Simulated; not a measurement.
# SiRu (Pm-3m): a series of runs

One crystal, SiRu, is run at these levels: LDA, PBE; tasks: single point.

Everything below comes from runs of the program. Logs are shortened: lines on timing, memory, paths and dates and some standing lists are left out, and cuts for length are marked.

### 1 Starting point

It takes space group Pm-3m (No. 221, cubic). The conventional cell has a = 2.916 Å, b = 2.916 Å, c = 2.916 Å, α = 90.00°, β = 90.00°, γ = 90.00°. Around Ru (site symmetry m-3m) lie 8 Si at 2.53 Å. Around Si (site symmetry m-3m) lie 8 Ru at 2.53 Å.

The cell comes from a database or a generator and needn't be the stable form of this composition.

### 2 Single point, LDA

Input file input.yaml:

```yaml
crystal:
  lattice:
    - [2.91612407, 0.0, 0.0]
    - [0.0, 2.91612407, 0.0]
    - [0.0, 0.0, 2.91612407]
  atoms:
    - { symbol: Ru, position: [0.0, 0.0, 0.0] }
    - { symbol: Si, position: [0.5, 0.5, 0.5] }
kpoints:
  mp_grid: { grid: [9, 9, 9] }
scf:
  occupations: { method: gaussian, width: 0.05 }
hamiltonian:
  xc: lda
  pseudopotentials: { kind: all_electron, lapw: { basis_error: 0.001 } }
output:
  forces: true
  stress: true
  eigenvalues: true
```

Potentials or basis: all-electron LAPW, scalar-relativistic.

On the command line:

```console
dft run input.yaml --threads 1 --pin off --max-ram 3072MiB --backend cpu --events-out ev --progress --plain --runs-dir out
```

Output:

```text
Warning: RAYON_NUM_THREADS=1 ignored (pool sized by the plan → 1); use --threads N
LAPW: plane waves up to 8.100 Å⁻¹, error target 1.0e-3 eV per atom; small_component_spin mean_spin; Si in spheres of 1.128 Å, 12 of its electrons in bands, Dirac shells []; Ru in spheres of 1.398 Å, 26 of its electrons in bands, Dirac shells [] (how accurate: hamiltonian.pseudopotentials.lapw.basis_error, Limitations)
Engine: dft, x86_64-unknown-linux-gnu
Pseudopotentials: kind: all_electron
Pseudopotential: Ru, LAPW, valence charge 26, lapw/all_electron/scalar/gaussian/Ru, Koelling and Harmon's equation, gaussian nucleus
Pseudopotential: Si, LAPW, valence charge 12, lapw/all_electron/scalar/gaussian/Si, Koelling and Harmon's equation, gaussian nucleus
Functional definition: SPW92
  exchange = slater_x
  correlation = pw_c
Crystal: 2 atoms, lattice volume = 24.798 Å³
Basis set: ecut = 249.94305439602184 eV, 251 PW (Γ), exchange–correlation at level 2
Bands: 23, of which v1, the nominal top of the filled ones, is band 19 counted from 1 (18 counted from 0)
Symmetry: 48 space group operations
Space group: Pm-3m (ITA 221), of the structure as read, at distance tolerance 2.9e-5 Å
k-points: 35 of 729
Non-local potential: Ru, projectors of the file, none
Non-local potential: Si, projectors of the file, none
Initial density: superposition of atomic densities (chi_scale 0.1, normalization cell, long waves kept (reshape's long-wave potential 0.00 eV rms))
Initial wavefunctions: plane waves of lowest kinetic energy (no species holds an atomic orbital)
Functional: x = slater, c = lda
iter 1 solved again at ethr=8.20e-4 eV; its pass at ethr=1.00e-1 eV (dr2=3.12e-1 eV) is discarded
SCF iter   1: F=—  HF=-131042.168796 eV  |F-HF|=—  |Δ(HF+E_count)|=         —  Δρ=3.79e-2  dr2=3.13e-1  ethr=8.20e-4  ⟨swp⟩=2.4  Hψ=5324  notcnv=0
preconditioner: auto → none  [insulator: Δε(μ)=0.283 eV  Ē_g=9.032 eV  σ=0.050 eV  W_gap=0.54  n_scr=6 (ndim 8)  ℏωp=25.8 eV  f_vac=0.000  D(μ)=1.27/eV (n_scr^D=6)  ε∞_Penn≈9.2]
SCF iter   2: F=—  HF=-131042.211092 eV  |F-HF|=—  |Δ(HF+E_count)|=   4.23e-2  Δρ=5.24e-2  dr2=1.11e0  ethr=8.20e-4  ⟨swp⟩=3.0  Hψ=2675  notcnv=0
iter 3 solved again at ethr=5.34e-5 eV; its pass at ethr=8.20e-4 eV (dr2=2.03e-2 eV) is discarded
SCF iter   3: F=—  HF=-131041.525199 eV  |F-HF|=—  |Δ(HF+E_count)|=   6.86e-1  Δρ=1.01e-2  dr2=2.02e-2  ethr=5.34e-5  ⟨swp⟩=2.0  Hψ=3958  notcnv=0
SCF iter   4: F=—  HF=-131041.504298 eV  |F-HF|=—  |Δ(HF+E_count)|=         —  Δρ=1.07e-3  dr2=3.18e-4  ethr=5.32e-5  ⟨swp⟩=2.1  Hψ=2368  notcnv=0
the basis was enlarged: its passes take 695.1 KiB over the memory plan, 1 of 1 planned eigensolver slots
SCF iter   5: F=—  HF=-131041.503632 eV  |F-HF|=—  |Δ(HF+E_count)|=   6.66e-4  Δρ=4.12e-4  dr2=3.03e-5  ethr=8.37e-7  ⟨swp⟩=2.1  Hψ=2284  notcnv=0
SCF iter   6: F=—  HF=-131041.503589 eV  |F-HF|=—  |Δ(HF+E_count)|=   4.34e-5  Δρ=7.03e-5  dr2=8.92e-7  ethr=7.98e-8  ⟨swp⟩=2.0  Hψ=2277  notcnv=0
SCF iter   7: F=-131041.503588 eV  HF=-131041.503589 eV  |F-HF|=9.55e-9  |Δ(HF+E_count)|=   2.72e-7  Δρ=1.09e-5  dr2=1.93e-8  ethr=2.35e-9  ⟨swp⟩=2.1  Hψ=2280  notcnv=0
SCF 1 converged in 7 iterations: F = -131041.503588 eV  dr2 = 1.93e-8
SCF converged after 7 iterations
Free energy (F): -131041.503588 eV
Harris-Foulkes:  -131041.503589 eV  (|F-HF|=9.55e-9)
Internal energy: -131041.502740 eV  (E = F + TS)
E sigma→0 (E₀):  -131041.503164 eV
Entropy (-TS):   -0.000849 eV (-0.424 meV/atom)
Fermi energy:    21.618310 eV
--- Per-component energies (eV) ---
  E_band       = -3147.320874
  E_kinetic    = 135928.462109
  E_xc         = -4063.449025
  E_electrostatic = -262906.515824  (all electrons and nuclei)
  E_smearing   = -0.000849  (= −TS)
  E_closure    = 0.000000  (closes the sum)
  E_atoms      = -131023.434741  (free atoms, spherical and without spin; not in F)
  Σ components = -131041.503588   (vs F -131041.503588, Δ=0.00e0)
  Basis errors (estimates in eV, not in F): energy 2.9e-4 per atom: plane waves 2.5e-4 (1.3e-4 summed), levels above the bands 0.0e0, relativity 3.3e-9, radial functions 3.9e-5, core shells 2.9e-7; eigenvalues (radial functions only) 1.9e-6; not estimated: angular momenta, meshes, grids; target (lapw.basis_error) 1.0e-3; muffin-tin radii Si 1.128 Å, Ru 1.398 Å
--- Forces (eV/Å), atoms counted from 1 ---
  atom   1  Ru    -0.00000000     0.00000000     0.00000000
  atom   2  Si     0.00000000    -0.00000000     0.00000000
  max |Σ_I F_I| component: 1.12e-30 eV/Å
--- Stress (GPa, compression-positive) ---
       -6.143492      -0.000000       0.000000
       -0.000000      -6.143492      -0.000000
        0.000000      -0.000000      -6.143492
  P = ⅓ Tr σ = -6.1435 GPa (-61.435 kbar)
--- Band table (eV; the first three rows and the last of 35) ---
  k-point 0: bands = ["-248.1534", "-248.1534", "-248.1093", "-248.1093", "-248.1093", "-112.3292", "-69.1859", "-69.1859", "-69.1859", "-51.1608", "-21.1565", "-21.1565", "-21.1565", "8.4166", "16.4195", "16.4195", "20.6892", "20.6892", "20.6892", "24.2060", "24.2060", "24.2060", "31.0737"]
  k-point 1: bands = ["-248.1534", "-248.1534", "-248.1093", "-248.1093", "-248.1093", "-112.3292", "-69.1861", "-69.1859", "-69.1859", "-51.1581", "-21.1905", "-21.1535", "-21.1535", "8.6570", "16.4329", "16.5167", "20.2171", "20.2171", "20.7271", "23.4210", "24.8510", "24.8510", "30.4899"]
  k-point 2: bands = ["-248.1534", "-248.1534", "-248.1093", "-248.1093", "-248.1093", "-112.3291", "-69.1866", "-69.1858", "-69.1858", "-51.1513", "-21.2757", "-21.1460", "-21.1460", "9.3542", "16.1820", "16.7791", "19.3732", "19.3732", "20.8251", "22.3512", "26.2322", "26.2322", "29.2111"]
  k-point 34: bands = ["-248.1534", "-248.1534", "-248.1093", "-248.1093", "-248.1093", "-112.3288", "-69.1873", "-69.1873", "-69.1873", "-51.0959", "-21.3633", "-21.3624", "-21.3624", "14.1476", "14.6196", "14.6196", "18.9583", "21.7905", "21.7905", "23.2370", "24.7943", "24.7943", "28.3276"]
```

Run time: 2.9 s. Hardware: 1 thread of AMD EPYC 9R45 (Zen 5), shared host; peak memory 0.31 GiB.

Results:

* Free energy: -131041.5036 eV
* Pressure: -6.1 GPa
* Band gap on the k mesh: none (metal or under the smearing width)

Levels at points of the mesh, in eV from the Fermi level:
```csv
k point,band 17,band 18,band 19,band 20,band 21,band 22
"(0.00, 0.00, 0.00)",-0.93,-0.93,-0.93,2.59,2.59,2.59
```

### 3 Single point, PBE

input.yaml, as its differences from that of step 2:

```diff
@@ -11,5 +11,5 @@
 scf:
-  occupations: { method: gaussian, width: 0.05 }
+  occupations: { method: gaussian, width: 0.02 }
 hamiltonian:
-  xc: lda
+  xc: pbe
   pseudopotentials: { kind: all_electron, lapw: { basis_error: 0.001 } }
```

Potentials or basis: all-electron LAPW, scalar-relativistic.

On the command line:

```console
dft run input.yaml --threads 1 --pin off --max-ram 3072MiB --backend cpu --events-out ev --progress --plain --runs-dir out
```

Run time: 3.1 s. Hardware: 1 thread of AMD EPYC 9R45 (Zen 5), shared host; peak memory 0.32 GiB.

It converged, with:

```yaml
Free_energy: -131188.6882 eV
Pressure: 5.7 GPa
Band_gap_on_the_k_mesh: none (metal or under the smearing width)
```

Levels at points of the mesh, in eV from the Fermi level:
| k point | band 16 | band 17 | band 18 | band 19 | band 20 | band 21 | band 22 | band 23 |
| --- | --- | --- | --- | --- | --- | --- | --- | --- |
| (0.00, 0.00, 0.00) | -5.18 | -0.95 | -0.95 | -0.95 | 2.62 | 2.62 | 2.62 | 9.38 |

### 4 Single point, LDA

input.yaml, as its differences from that of step 3:

```diff
@@ -13,3 +13,3 @@
 hamiltonian:
-  xc: pbe
+  xc: lda
   pseudopotentials: { kind: all_electron, lapw: { basis_error: 0.001 } }
```

On the command line:

```console
dft run input.yaml --threads 1 --pin off --max-ram 3072MiB --backend cpu --events-out ev --progress --plain --runs-dir out
```

Wall time 3 s (1 thread of AMD EPYC 9R45 (Zen 5), shared host); peak memory 0.31 GiB.

The run converged. Its results:

- Free energy: -131041.5031 eV
- Pressure: -6.1 GPa
- Band gap on the k mesh: none (metal or under the smearing width)

Levels at points of the mesh, in eV from the Fermi level:
| k point | band 17 | band 18 | band 19 | band 20 | band 21 | band 22 |
| --- | --- | --- | --- | --- | --- | --- |
| (0.00, 0.00, 0.00) | -0.92 | -0.92 | -0.92 | 2.60 | 2.60 | 2.60 |

### 5 Overview

```csv
level,smearing,gap on the mesh (eV),pressure (GPa)
LDA,gaussian 0.05 eV,none,-6.1
PBE,gaussian 0.02 eV,none,5.7
LDA,gaussian 0.02 eV,none,-6.1
```

Alike in all rows: task single point; potentials or basis all-electron LAPW, scalar-relativistic; no spin polarisation; cell as given; k mesh 9 × 9 × 9; cutoff (eV) 250; basis error allowed 0.001 eV/atom.

Every run on the cell as given and a fine mesh finds a metal. The pressure there spans -6.1 GPa (LDA) to 5.7 GPa (PBE); a positive pressure means that this level wants a larger cell, a negative one a smaller.

Compare energies only between runs with the same functional and basis.
